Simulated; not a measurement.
FeSb2: settings compared

Launch command:

```bash
dft run input.yaml --threads 1 --pin off --max-ram 2560MiB --backend cpu --events-out ev --progress --plain --runs-dir out
```

The input file (plane waves):

```yaml
crystal:
  lattice:
    - [5.91202907, 0.0, 0.0]
    - [0.0, 6.62640262, 0.0]
    - [0.0, 0.0, 3.2407301]
  atoms:
    - { symbol: Fe, position: [0.0, 0.0, 0.0] }
    - { symbol: Fe, position: [0.5, 0.5, 0.5] }
    - { symbol: Sb, position: [0.1875, 0.3579, 0.0027] }
    - { symbol: Sb, position: [0.8125, 0.6421, 0.0027] }
    - { symbol: Sb, position: [0.3125, 0.8579, 0.5027] }
    - { symbol: Sb, position: [0.6875, 0.1421, 0.5027] }
  symmetry: { tolerance: 0.0003 }
kpoints:
  mp_grid: { grid: [3, 3, 6], shift: [0, 0, 0] }
magnetization:
  spin_polarized: false
scf:
  occupations: { method: gaussian, width: 0.285 }
hamiltonian:
  pseudopotentials: { kind: paw }
  xc: r2scan
basis:
  ecutwfc: 500
output:
  forces: true
  stress: true
  eigenvalues: true
  write_density: true
  write_potential: true
  elf: true
  volumetric_format: npy
```

Origin of the cell: a database entry, scaled a little.

Output of this run (shortened):

```
SCF iter   1: F=—  HF=-34967.103128 eV  Δρ=1.12e-2  dr2=4.15e-2  dr2_τ=9.32e-2
SCF iter   2: F=—  HF=-34967.280357 eV  Δρ=1.02e-2  dr2=9.41e-2  dr2_τ=1.42e-3
SCF iter   3: F=—  HF=-34967.303185 eV  Δρ=1.57e-2  dr2=2.99e-1  dr2_τ=2.80e-3  recentre
SCF iter   4: F=—  HF=-34967.278590 eV  Δρ=5.35e-3  dr2=1.01e-2  dr2_τ=8.25e-4
SCF iter   5: F=—  HF=-34967.282757 eV  Δρ=2.12e-3  dr2=1.96e-3  dr2_τ=2.73e-4
SCF iter   6: F=—  HF=-34967.283733 eV  Δρ=3.09e-4  dr2=1.28e-4  dr2_τ=5.52e-6
SCF iter   7: F=—  HF=-34967.283773 eV  Δρ=1.41e-4  dr2=1.69e-5  dr2_τ=5.46e-7
SCF iter   8: F=—  HF=-34967.283793 eV  Δρ=5.03e-5  dr2=1.39e-6  dr2_τ=6.95e-8
SCF iter   9: F=—  HF=-34967.283793 eV  Δρ=1.56e-5  dr2=2.74e-7  dr2_τ=1.18e-8
SCF iter  10: F=-34967.283794 eV  HF=-34967.283794 eV  Δρ=4.33e-6  dr2=1.09e-8  dr2_τ=5.94e-10
SCF 1 converged in 10 iterations: F = -34967.283794 eV  dr2 = 1.09e-8
SCF converged after 10 iterations
Free energy (F): -34967.283794 eV
Harris-Foulkes:  -34967.283794 eV  (|F-HF|=4.34e-9)
Internal energy: -34967.207488 eV  (E = F + TS)
E sigma→0 (E₀):  -34967.245641 eV
Entropy (-TS):   -0.076305 eV (-12.718 meV/atom)
Fermi energy:    12.669411 eV
--- Per-component energies (eV) ---
  E_band       = -1160.596064
  E_kinetic    = 1532.634477
  E_local      = -11240.211437  (includes V_loc(G=0)·N_el)
  E_nonlocal   = 1897.420497
  E_hartree    = 5010.970070
  E_xc         = -735.859660
  E_vxc        = -746.922350  (∫ρ·V_xc dr)
  E_paw        = -21168.710511  (= ΣΔE_a)
  E_vpaw       = -2676.933757  (= ΣTr[D̂ρ^β])
  E_aug_tail   = 0.000529  (compensation charges beyond the density's cutoff)
  E_vtau       = 51.474407  (kinetic-family band-sum trace: ∫τ·v_τ [+ j·A + Jᵃ·Aᵃ] dr)
  E_ewald      = -10264.896650
  E_core_change = 1.445198  (= ΣΔE_core)
  E_smearing   = -0.076305  (= −TS)
  Σ components = -34967.283794   (vs F -34967.283794, Δ=0.00e0)
--- Forces (eV/Å), atoms counted from 1 ---
  atom   1  Fe    -0.000000    -0.000000     0.044998
  atom   2  Fe     0.000000     0.000000     0.044998
  atom   3  Sb     0.278915    -0.069396    -0.022499
  atom   4  Sb    -0.278915     0.069396    -0.022499
  atom   5  Sb    -0.278915    -0.069396    -0.022499
  atom   6  Sb     0.278915     0.069396    -0.022499
  max |Σ_I F_I| component: 8.24e-8 eV/Å
--- Stress (GPa, compression-positive) ---
       -6.880610       0.000000       0.000000
        0.000000      -5.286236       0.000000
        0.000000       0.000000      -6.414061
  P = ⅓ Tr σ = -6.1936 GPa (-61.936 kbar)
```

The same input was run again with these changes:

1. `kpoints.mp_grid.shift` [0, 0, 0] → [0.5, 0.5, 0.5]; `scf.occupations.method` gaussian → fermi_dirac; `scf.occupations.width` 0.285 → 0.1; `magnetization` { spin_polarized: false } → { spin_polarized: true } (starts: flip); typed moments: none
2. `kpoints.mp_grid.grid` [3, 3, 6] → [2, 2, 3]
3. `magnetization` { spin_polarized: false } → { spin_polarized: true, spin_orbit: true }; `hamiltonian.pseudopotentials` { kind: paw } → { kind: nc }; `scf.max_iter` default → 60; typed moments: none

| run | end | SCF iterations | P (GPa) | max force component (eV/Å) | moment (μB) | ΔE(σ→0) (meV/atom) |
| --- | --- | --- | --- | --- | --- | --- |
| base | converged | 10 | -6.19 | 0.279 | – | 0 |
| 1 | converged | 23 | -2.20 | 0.473 | 2.35 | -60.79 |
| 2 | converged | 10 | -6.04 | 0.306 | – | -41.78 |
| 3 | input refused | 0 | – | – | – | – |

Energies are compared only where functional, datasets, charge and starting cell are the same.

Not properties of the system: run 2 (too coarse or loose: `kpoints.mp_grid.grid` = [2, 2, 3]).

Caveats of the base run: no spin polarisation, so a magnetic state may lie lower; no spin-orbit coupling, though heavy elements are present; the k mesh is coarse if the cell is a metal; wide smearing.

Run 1: one start, so the magnetic state may not be the lowest; spin is on but no moment was typed.

Time of the base run: 44 s on 1 thread of Arm Neoverse V1 (shared host), peak memory 0.59 GiB, from the program's own first density.
